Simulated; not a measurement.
# One structure, 3 elements: AlNi, AlPd, AlPt

Plane-wave DFT with scalar-relativistic PAW potentials, cutoff 500 eV, Γ-centred meshes chosen by cell and gap, Gaussian smearing with energies taken to zero width. Every cell was relaxed (cell and atoms) in a run of its own, within the symmetry of its start. Functional: r2SCAN.

All members share space group Pm-3m and the same sites; only the element on one set of sites changes (Ni, Pd, Pt). Members needn't be the stable form of their composition. Energies over the elements, where given, are against the elements' standard states in the same functional (H₂, N₂, O₂ and halogens uncorrected, Hg as a solid). The first member:

Space group Pm-3m (No. 221). a = 2.863 Å, b = 2.863 Å, c = 2.863 Å, α = 90.00°, β = 90.00°, γ = 90.00°
```tsv
atom	site	symmetry	x	y	z
Al	1b	m-3m	0.5000	0.5000	0.5000
Ni	1a	m-3m	0.0000	0.0000	0.0000
```

Q: How do size, gap and binding change down the group?

A:
```csv
compound,V (Å³/atom),a (Å),energy over elements (eV/atom)
AlNi,11.74,2.863,-0.675
AlPd,14.21,3.052,-0.891
AlPt,14.41,3.066,-0.982
```

Over the series the volume grows at each step down the group; all are metallic on the mesh; binding against the elements strengthens. Pt is hardly larger than Pd here (14.41 against 14.21 Å³/atom), as one expects from the lanthanide contraction and relativistic shrinking of 6s.

Spin-orbit coupling is left out, which matters for the bands of heavy elements. Spin polarisation was left out, and a magnetic state may lie lower.

Time and hardware: 7 timed runs behind this took 4.1 to 40 s of wall time each (median 31 s), on 1 to 8 threads of various AMD EPYC, Arm Neoverse and Intel Xeon processors (where recorded). Some hosts were shared with other jobs. The program was a development build.
